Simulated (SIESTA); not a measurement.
The system is AlP.

```
P Al
1.0
     0.00000    2.72550    2.72550
     2.72550    0.00000    2.72550
     2.72550    2.72550    0.00000
P Al
1 1
Direct
  0.75000 0.75000 0.75000
  0.00000 0.00000 0.00000
```

- Program: SIESTA 5.4.2
- Task: single point
- Functional: PBE
- Potentials or basis: PseudoDojo 0.4 standard (PBE files)
- Basis: DZP (energy shift 0.002 Ry)
- Grid cutoff: 500 Ry
- Energy shift: 0.002 Ry
- k mesh: 8 × 8 × 8
- Occupations: fermi-dirac, width 0.05 eV
- Spin: no spin polarisation

On this cell: pressure 3.7 GPa; largest force zero by symmetry; band gap on the k mesh 1.56 eV, indirect (least direct gap 3.64 eV).

The same run follows on a disturbed copy (atoms moved at random, drawn with an rms of 0.05 Å):

```xyz
2
Lattice="0.0000 2.7255 2.7255 2.7255 0.0000 2.7255 2.7255 2.7255 0.0000" Properties=species:S:1:pos:R:3 pbc="T T T"
P     4.0325    4.0841    4.1323
Al   -0.0280    0.0065   -0.0133
```

Problem. What changes?

Solution. The energy moves by +11.9 meV/atom; pressure 3.8 GPa; largest force 0.745 eV/Å; band gap on the k mesh 1.38 eV, indirect (least direct gap 3.49 eV).

Forces on the atoms (eV/Å):
```
P    0.330  0.173 -0.645
Al  -0.330 -0.173  0.645
```

Stress tensor (GPa, compression positive):
```
 3.88  2.26 -0.56
 2.26  3.92 -1.14
-0.56 -1.14  3.72
```

Caveats: the basis of atomic orbitals isn't converged, which shifts pressures, moduli and gaps.

A k mesh can miss the band edges.

Two timed runs behind this (PBE single point; inputs of 2 atoms) needed 46 s of wall time each, on one thread of Arm Neoverse V2. Launch command of the longer: `siesta AlP.fdf > AlP.out 2>&1`. The hosts were shared with other jobs, which can slow a run.
